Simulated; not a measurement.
**Stress against strain in NbC**

```xyz
2
Lattice="0.0000 2.2000 2.2000 2.2000 0.0000 2.2000 2.2000 2.2000 0.0000" Properties=species:S:1:pos:R:3 pbc="T T T"
Nb    0.0000    0.0000    0.0000
C     2.2000    2.2000    2.2000
```

Atoms are numbered in the order listed.

The conventional cell has a = 4.400 Å, b = 4.400 Å, c = 4.400 Å, α = 90.00°, β = 90.00°, γ = 90.00°. Nb (atom 1) has 6 C at 2.20 Å as nearest neighbours. C (atom 2) has 6 Nb at 2.20 Å as nearest neighbours.

The geometry is COD entry 1011323, unchecked; take it as a test cell. It is an old determination, and later ones may differ.

Spin polarisation is left out, and whether a magnetic state lies lower isn't shown here.

Theory: DFT, PBEsol, all-electron LAPW, scalar-relativistic.

Numerical set-up: a Γ-centred 14×14×14 k mesh, Fermi–Dirac smearing of 0.05 eV, basis error target 1 meV/atom, no spin polarisation.

The strain is applied along the Cartesian axes of the cell as listed (the other components stay zero). Fractional coordinates are held (clamped ions).

σ is the change of stress from the unstrained cell, whose pressure is 11.58 GPa (positive in compression); in σ tension is positive, so slopes are stress–strain coefficients at that pressure. In a metal the k mesh adds noise.

Only quantities that a quadratic follows smoothly over the whole series are listed; rougher ones are left out.

| εzz | σzz (GPa) | σxx (GPa) |
| --- | --- | --- |
| -0.0200 | -18.34 | -2.88 |
| -0.0100 | -8.64 | -1.44 |
| 0.0000 | 0.00 | 0.00 |
| 0.0200 | 14.80 | 2.70 |

Q: Fit the series and read off the stiffness at zero strain.

A: Least-squares fits y = p0 + p1 x + p2 x² to the rows give σzz (GPa): p1 = 828, p2 = -4500; σxx (GPa): p1 = 140, p2 = -200. So C11 = 828 GPa and C12 = 140 GPa, which gives B = (C11 + 2 C12)/3 = 369 GPa.

Q: One run, at εzz = 0.0100, is withheld. Predict its row.

A: The fits give 7.87, 1.37; the run gave 7.76, 1.40.

Cost: 5 timed runs behind this (inputs of 2 atoms) needed 12 to 27 s of wall time each (median 22 s), on one thread of AMD EPYC 9R45 (Zen 5). Launch command: `dft run input.yaml --threads 1 --pin off --max-ram 3072MiB --backend cpu --events-out ev --progress --plain --runs-dir out`. The hosts were shared, so the times are rough. The program was a development build.
